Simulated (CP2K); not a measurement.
# GaN (F-43m) in CP2K: notebook, part 2 of 2

CP2K 2026.2.

## Step 4: Band structure, HLE16

The input, gan_bands.inp:

```
&GLOBAL
  PROJECT gan_bands
  RUN_TYPE ENERGY_FORCE
  PRINT_LEVEL LOW
&END GLOBAL
&FORCE_EVAL
  METHOD QS
  STRESS_TENSOR ANALYTICAL
  &DFT
    BASIS_SET_FILE_NAME BASIS_MOLOPT
    POTENTIAL_FILE_NAME GTH_POTENTIALS
    &MGRID
      CUTOFF 450
      REL_CUTOFF 60
      NGRIDS 5
    &END MGRID
    &QS
      METHOD GPW
      EPS_DEFAULT 1.0E-10
    &END QS
    &KPOINTS
      SCHEME MONKHORST-PACK 10 10 10
      GAMMA_CENTERED T
      SYMMETRY T
      SYMMETRY_BACKEND SPGLIB
    &END KPOINTS
    &SCF
      SCF_GUESS ATOMIC
      EPS_SCF 1.0E-6
      MAX_SCF 100
      ADDED_MOS 10
      CHOLESKY OFF
      EPS_EIGVAL 1.0E-7
      &DIAGONALIZATION ON
        ALGORITHM STANDARD
      &END DIAGONALIZATION
      &MIXING ON
        METHOD BROYDEN_MIXING
        ALPHA 0.4
        BETA 1.5
        NBUFFER 8
      &END MIXING
      &SMEAR ON
        METHOD FERMI_DIRAC
        ELECTRONIC_TEMPERATURE 580.23
      &END SMEAR
    &END SCF
    &XC
      &XC_FUNCTIONAL
        &GGA_XC_HLE16
        &END GGA_XC_HLE16
      &END XC_FUNCTIONAL
    &END XC
    &PRINT
      &KPOINTS ON
      &END KPOINTS
      &MULLIKEN ON
      &END MULLIKEN
      &MO ON
        ENERGIES T
        OCCUPATION_NUMBERS T
        &EACH
          QS_SCF 0
        &END EACH
        ADD_LAST NUMERIC
      &END MO
      &BAND_STRUCTURE
        FILE_NAME bands.bs
        ADDED_MOS 4
        &KPOINT_SET
          UNITS B_VECTOR
          NPOINTS 8
          SPECIAL_POINT GAMMA 0.00000000 0.00000000 0.00000000
          SPECIAL_POINT X 0.50000000 0.00000000 0.50000000
          SPECIAL_POINT W 0.50000000 0.25000000 0.75000000
          SPECIAL_POINT K 0.37500000 0.37500000 0.75000000
          SPECIAL_POINT GAMMA 0.00000000 0.00000000 0.00000000
          SPECIAL_POINT L 0.50000000 0.50000000 0.50000000
          SPECIAL_POINT U 0.62500000 0.25000000 0.62500000
          SPECIAL_POINT W 0.50000000 0.25000000 0.75000000
          SPECIAL_POINT L 0.50000000 0.50000000 0.50000000
          SPECIAL_POINT K 0.37500000 0.37500000 0.75000000
        &END KPOINT_SET
        &KPOINT_SET
          UNITS B_VECTOR
          NPOINTS 8
          SPECIAL_POINT U 0.62500000 0.25000000 0.62500000
          SPECIAL_POINT X 0.50000000 0.00000000 0.50000000
        &END KPOINT_SET
      &END BAND_STRUCTURE
    &END PRINT
  &END DFT
  &SUBSYS
    &CELL
      ABC 3.1869311219 3.1869311219 3.1869311220
      ALPHA_BETA_GAMMA 59.9999999991 59.9999999995 59.9999999994
      PERIODIC XYZ
    &END CELL
    &COORD
      SCALED
      Ga  0.0000000000 0.0000000000 0.0000000000
      N   0.2500000000 0.2500000000 0.2500000000
    &END COORD
    &KIND Ga
      BASIS_SET DZVP-MOLOPT-SR-GTH-q13
      POTENTIAL GTH-PBE-q13
    &END KIND
    &KIND N
      BASIS_SET DZVP-MOLOPT-SR-GTH-q5
      POTENTIAL GTH-PBE-q5
    &END KIND
    &PRINT
      &ATOMIC_COORDINATES ON
      &END ATOMIC_COORDINATES
      &CELL ON
      &END CELL
      &SYMMETRY ON
      &END SYMMETRY
    &END PRINT
  &END SUBSYS
  &PRINT
    &FORCES ON
    &END FORCES
    &STRESS_TENSOR ON
    &END STRESS_TENSOR
  &END PRINT
&END FORCE_EVAL
```

Potentials or basis: GTH_POTENTIALS Ga GTH-PBE-q13, N GTH-PBE-q5; DZVP-MOLOPT-SR-GTH basis.

Launch:

```console
OMP_NUM_THREADS=1 cp2k.psmp -i gan_bands.inp -o gan_bands.out
```

gan_bands.out:

```text

 CP2K| version string:                                       CP2K version 2026.2
 CP2K| Input file name                                             gan_bands.inp

 GLOBAL| Force Environment number                                              1
 GLOBAL| Basis set file name                                        BASIS_MOLOPT
 GLOBAL| Potential file name                                      GTH_POTENTIALS
 GLOBAL| MM Potential file name                                     MM_POTENTIAL
 GLOBAL| Coordinate file name                                      __STD_INPUT__
 GLOBAL| Method name                                                        CP2K
 GLOBAL| Project name                                                  gan_bands
 GLOBAL| Run type                                                   ENERGY_FORCE
 GLOBAL| FFT library                                                       FFTW3
 GLOBAL| Diagonalization library                                       ScaLAPACK
 GLOBAL| Cholesky decomposition library                                ScaLAPACK
 GLOBAL| DGEMM library                                                      BLAS
 GLOBAL| Direct generalized diagonalization requested                          F
 GLOBAL| Matrix multiplication library                                 ScaLAPACK
 GLOBAL| Global print level                                                  LOW
 GLOBAL| Total number of message passing processes                             1
 GLOBAL| Number of threads for this process                                    1
 GLOBAL| CPU model name                                                  UNKNOWN

 CELL| Volume [angstrom^3]:                                            22.887746
 CELL| Vector a [angstrom]:       3.187     0.000     0.000   |a| =     3.186931
 CELL| Vector b [angstrom]:       1.593     2.760     0.000   |b| =     3.186931
 CELL| Vector c [angstrom]:       1.593     0.920     2.602   |c| =     3.186931
 CELL| Angle (b,c), alpha [degree]:                                    60.000000
 CELL| Angle (a,c), beta  [degree]:                                    60.000000
 CELL| Angle (a,b), gamma [degree]:                                    60.000000
 CELL| Numerically orthorhombic:                                              NO
 CELL| Periodicity                                                           XYZ

 CELL_REF| Volume [angstrom^3]:                                        22.887746
 CELL_REF| Vector a [angstrom     3.187     0.000     0.000   |a| =     3.186931
 CELL_REF| Vector b [angstrom     1.593     2.760     0.000   |b| =     3.186931
[... 174 lines left out ...]
 MO|      3              -0.483131             -13.146676               2.000000
 MO|      4              -0.476914             -12.977490               2.000000
 MO|      5              -0.476914             -12.977490               2.000000
 MO|      6              -0.376518             -10.245588               2.000000
[... 349 lines left out ...]
 MO|     18               1.226316              33.369767               0.000000
 MO|     19               1.365477              37.156532               0.000000
 MO| Sum:                                                              18.000000
 MO| E(Fermi):            0.172188 a.u.          4.685474 eV
 MO| Band gap:            0.294334 a.u.          8.009238 eV

 [... the levels of further k-points ...]

 !-----------------------------------------------------------------------------!
                     Mulliken Population Analysis

 #  Atom  Element  Kind  Atomic population                           Net charge
       1     Ga       1         12.126746                              0.873254
       2     N        2          5.873254                             -0.873254
 # Total charge                             18.000000                 -0.000000

 !-----------------------------------------------------------------------------!

 KPOINTS| Band Structure Calculation
 KPOINTS| Number of k-point sets                                               2
 KPOINTS| Number of added MOs/bands                                            4
 KPOINTS| Number of k-points in set    1                                      73
 KPOINTS| In units of b-vector [2pi/Bohr]
 KPOINTS| Special point     1       GAMMA     0.000000     0.000000     0.000000
 KPOINTS| Special point     2           X     0.500000     0.000000     0.500000
 KPOINTS| Special point     3           W     0.500000     0.250000     0.750000
 KPOINTS| Special point     4           K     0.375000     0.375000     0.750000
 KPOINTS| Special point     5       GAMMA     0.000000     0.000000     0.000000
 KPOINTS| Special point     6           L     0.500000     0.500000     0.500000
 KPOINTS| Special point     7           U     0.625000     0.250000     0.625000
 KPOINTS| Special point     8           W     0.500000     0.250000     0.750000
 KPOINTS| Special point     9           L     0.500000     0.500000     0.500000
 KPOINTS| Special point    10           K     0.375000     0.375000     0.750000
 KPOINTS| Number of k-points in set    2                                       9
 KPOINTS| In units of b-vector [2pi/Bohr]
 KPOINTS| Special point     1           U     0.625000     0.250000     0.625000
 KPOINTS| Special point     2           X     0.500000     0.000000     0.500000

 ENERGY| Total FORCE_EVAL ( QS ) energy [hartree]            -87.522661088659575

 FORCES| Atomic forces [hartree/bohr]
 FORCES|   Atom     x               y               z               |f|
 FORCES|      1 -1.07257217E-04 -6.19030687E-05 -4.38226095E-05   1.31364080E-04
 FORCES|      2  1.27108328E-04  7.34816515E-05  5.18717756E-05   1.55713716E-04
 FORCES| Sum     1.98511114E-05  1.15785827E-05  8.04916602E-06
 FORCES| Total atomic force                                       2.43499338E-05

 STRESS| Analytical stress tensor [bar]
 STRESS|                        x                   y                   z
 STRESS|      x       -2.55339135949E+05   1.30581723622E+03   9.23143360733E+02
 STRESS|      y        1.30581723622E+03  -2.56846599824E+05   5.32813232459E+02
 STRESS|      z        9.23143360733E+02   5.32813232459E+02  -2.57223973766E+05
 STRESS| 1/3 Trace                                            -2.56469903180E+05
 STRESS| Determinant                                          -1.68687857452E+16

 STRESS| Eigenvectors and eigenvalues of the analytical stress tensor [bar]
 STRESS|                        1                   2                   3
 STRESS| Eigenvalues  -2.57600852041E+05  -2.57600464402E+05  -2.54208393097E+05
 STRESS|      x          -0.531387388352     -0.225707689012      0.816506878490
 STRESS|      y           0.388021366886      0.791946382764      0.471444955077
 STRESS|      z           0.753038420229     -0.567342018493      0.333250914045
```

What came out:

* Free energy: -2381.6127 eV
* Pressure: -25.6 GPa
* Band gap on the k mesh: 2.64 eV, direct
* Band gap along the path: 2.64 eV, direct
* Mulliken charges: Ga +0.87; N -0.87 e

Levels at the corners of the path, in eV from the valence-band top:
| point | band 7 | band 8 | band 9 | band 10 | band 11 | band 12 |
| --- | --- | --- | --- | --- | --- | --- |
| Γ | 0.00 | 0.00 | 0.00 | 2.64 | 11.45 | 11.45 |
| X | -5.69 | -2.38 | -2.38 | 4.70 | 7.70 | 13.73 |
| W | -5.26 | -3.27 | -3.09 | 7.33 | 8.81 | 11.51 |
| K | -5.41 | -3.70 | -1.91 | 6.26 | 8.48 | 12.30 |
| Γ | 0.00 | 0.00 | 0.00 | 2.64 | 11.45 | 11.45 |
| L | -6.37 | -0.86 | -0.86 | 5.55 | 9.77 | 11.80 |
| U | -5.41 | -3.70 | -1.91 | 6.26 | 8.48 | 12.30 |
| W | -5.26 | -3.27 | -3.09 | 7.33 | 8.81 | 11.51 |
| L | -6.37 | -0.86 | -0.86 | 5.55 | 9.77 | 11.80 |
| K | -5.41 | -3.70 | -1.91 | 6.26 | 8.48 | 12.30 |
| U | -5.41 | -3.70 | -1.91 | 6.26 | 8.48 | 12.30 |
| X | -5.69 | -2.38 | -2.38 | 4.70 | 7.70 | 13.73 |

Caveat: Mulliken charges move with the basis; the potentials were made for a functional far from this one; the potentials were made for another functional, which shifts forces and pressure; the basis of atomic orbitals isn't converged, which shifts pressures, moduli and gaps; the run breaks the cell's symmetry a little.

## Step 5: Band structure, HLE16, spin-orbit coupling, no magnetisation

Edit gan_bands.inp of step 4 so:

```diff
@@ -10,3 +10,3 @@
     BASIS_SET_FILE_NAME BASIS_MOLOPT
-    POTENTIAL_FILE_NAME GTH_POTENTIALS
+    POTENTIAL_FILE_NAME GTH_SOC_POTENTIALS
     &MGRID
@@ -23,4 +23,2 @@
       GAMMA_CENTERED T
-      SYMMETRY T
-      SYMMETRY_BACKEND SPGLIB
     &END KPOINTS
@@ -66,28 +64,23 @@
       &END MO
-      &BAND_STRUCTURE
-        FILE_NAME bands.bs
-        ADDED_MOS 4
-        &KPOINT_SET
-          UNITS B_VECTOR
-          NPOINTS 8
-          SPECIAL_POINT GAMMA 0.00000000 0.00000000 0.00000000
-          SPECIAL_POINT X 0.50000000 0.00000000 0.50000000
-          SPECIAL_POINT W 0.50000000 0.25000000 0.75000000
-          SPECIAL_POINT K 0.37500000 0.37500000 0.75000000
-          SPECIAL_POINT GAMMA 0.00000000 0.00000000 0.00000000
-          SPECIAL_POINT L 0.50000000 0.50000000 0.50000000
-          SPECIAL_POINT U 0.62500000 0.25000000 0.62500000
-          SPECIAL_POINT W 0.50000000 0.25000000 0.75000000
-          SPECIAL_POINT L 0.50000000 0.50000000 0.50000000
-          SPECIAL_POINT K 0.37500000 0.37500000 0.75000000
-        &END KPOINT_SET
-        &KPOINT_SET
-          UNITS B_VECTOR
-          NPOINTS 8
-          SPECIAL_POINT U 0.62500000 0.25000000 0.62500000
-          SPECIAL_POINT X 0.50000000 0.00000000 0.50000000
-        &END KPOINT_SET
-      &END BAND_STRUCTURE
     &END PRINT
   &END DFT
+  &PROPERTIES
+    &BANDSTRUCTURE ON
+      &BANDSTRUCTURE_PATH
+        NPOINTS 8
+        SPECIAL_POINT GAMMA 0.00000000 0.00000000 0.00000000
+        SPECIAL_POINT X 0.50000000 0.00000000 0.50000000
+        SPECIAL_POINT W 0.50000000 0.25000000 0.75000000
+        SPECIAL_POINT K 0.37500000 0.37500000 0.75000000
+        SPECIAL_POINT GAMMA 0.00000000 0.00000000 0.00000000
+        SPECIAL_POINT L 0.50000000 0.50000000 0.50000000
+        SPECIAL_POINT U 0.62500000 0.25000000 0.62500000
+        SPECIAL_POINT W 0.50000000 0.25000000 0.75000000
+        SPECIAL_POINT L 0.50000000 0.50000000 0.50000000
+        SPECIAL_POINT K 0.37500000 0.37500000 0.75000000
+      &END BANDSTRUCTURE_PATH
+      &SOC ON
+      &END SOC
+    &END BANDSTRUCTURE
+  &END PROPERTIES
   &SUBSYS
```

Potentials or basis: GTH_SOC_POTENTIALS Ga GTH-PBE-q13, N GTH-PBE-q5; DZVP-MOLOPT-SR-GTH basis.

Launch:

```console
OMP_NUM_THREADS=1 cp2k.psmp -i gan_bands.inp -o gan_bands.out
```

It converged, with:

```yaml
Free_energy: -2381.6127 eV
Pressure: -25.6 GPa
Band_gap_along_the_path: 2.63 eV, direct
Mulliken_charges: Ga +0.87; N -0.87 e
```

Caveat: Mulliken charges move with the basis; the potentials were made for a functional far from this one; the potentials were made for another functional, which shifts forces and pressure; the basis of atomic orbitals isn't converged, which shifts pressures, moduli and gaps; the run breaks the cell's symmetry a little.

## Step 6: The runs side by side

```csv
level,potentials or basis,spin,k points reduced by the point group,soc after scf,gap on the mesh (eV),pressure (GPa)
PBE,"GTH_POTENTIALS Ga GTH-PBE-q13, N GTH-PBE-q5; DZVP-MOLOPT-SR-GTH basis",off,yes,-,1.71,7.5
PBE,"GTH_SOC_POTENTIALS Ga GTH-PBE-q13, N GTH-PBE-q5; DZVP-MOLOPT-SR-GTH basis","SOC, no magnetisation",-,yes,-,7.5
HLE16,"GTH_POTENTIALS Ga GTH-PBE-q13, N GTH-PBE-q5; DZVP-MOLOPT-SR-GTH basis",off,yes,-,2.64,-25.6
HLE16,"GTH_SOC_POTENTIALS Ga GTH-PBE-q13, N GTH-PBE-q5; DZVP-MOLOPT-SR-GTH basis","SOC, no magnetisation",-,yes,-,-25.6
```

Alike in all rows: task band structure; cell as given; k mesh 10 × 10 × 10; smearing fermi-dirac 0.05 eV.

Caveats: the basis of atomic orbitals isn't converged, which shifts pressures, moduli and gaps; the run breaks the cell's symmetry a little; the potentials were made for a functional far from this one (some runs); the potentials were made for another functional, which shifts forces and pressure (some runs).

Absolute energies hang on the potentials; compare differences alone.

## Step 7: How close it comes

Step 2. Measured gap of GaN: 3.299 eV (direct; 0 K; a printed reference work, textbook). This calculation gives 1.71 eV (-1.59 eV). Spin-orbit coupling on Ga is left out. The value is that of PBE in an atomic basis (GTH_POTENTIALS Ga GTH-PBE-q13, N GTH-PBE-q5; DZVP-MOLOPT-SR-GTH basis), whose error adds to the functional's,, without temperature or zero-point motion. Semilocal functionals fall short of measured gaps as a rule. The cell is a database's relaxed one, not the measured one, which moves gaps too.

Step 3. Measured gap of GaN: 3.299 eV (direct; 0 K; a printed reference work, textbook). This calculation gives 1.71 eV (-1.59 eV). The value is that of PBE in an atomic basis (GTH_SOC_POTENTIALS Ga GTH-PBE-q13, N GTH-PBE-q5; DZVP-MOLOPT-SR-GTH basis), whose error adds to the functional's,, without temperature or zero-point motion. Semilocal functionals fall short of measured gaps as a rule. The cell is a database's relaxed one, not the measured one, which moves gaps too.
